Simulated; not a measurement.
**ScF3: the effect of functional**

Crystal: ScF3.

```
Sc F
1.0
     4.01245    0.00000    0.00000
     0.00000    4.01245    0.00000
     0.00000    0.00000    4.01245
Sc F
1 3
Direct
  0.00000 0.00000 0.00000
  0.00000 0.00000 0.50000
  0.00000 0.50000 0.00000
  0.50000 0.00000 0.00000
```

Alike in all runs:

```yaml
Program: an electronic-structure code
Task: band structure
Potentials_or_basis: all-electron LAPW, scalar-relativistic
Cutoff: 355 eV (chosen from the basis error)
Basis_error_allowed: 0.002 eV/atom
k_mesh: 7 × 7 × 7
Occupations: fermi-dirac, width 0.05 eV
Spin: no spin polarisation
```

```tsv
functional	gap on the mesh (eV)	pressure (GPa)
PBEsol	6.32	0.6
LDA	?	?
r2SCAN	7.09	1.3
```

**Question.** What does the run with functional LDA give?

**Answer.** gap on the mesh 6.24 eV; pressure -2.9 GPa.

A k mesh can miss the band edges.

Run times: 3 timed runs behind this (inputs of 4 atoms) needed 12 to 14 s of wall time each, on 2 threads of Arm Neoverse V1. The hosts were shared, and the program was a development build.
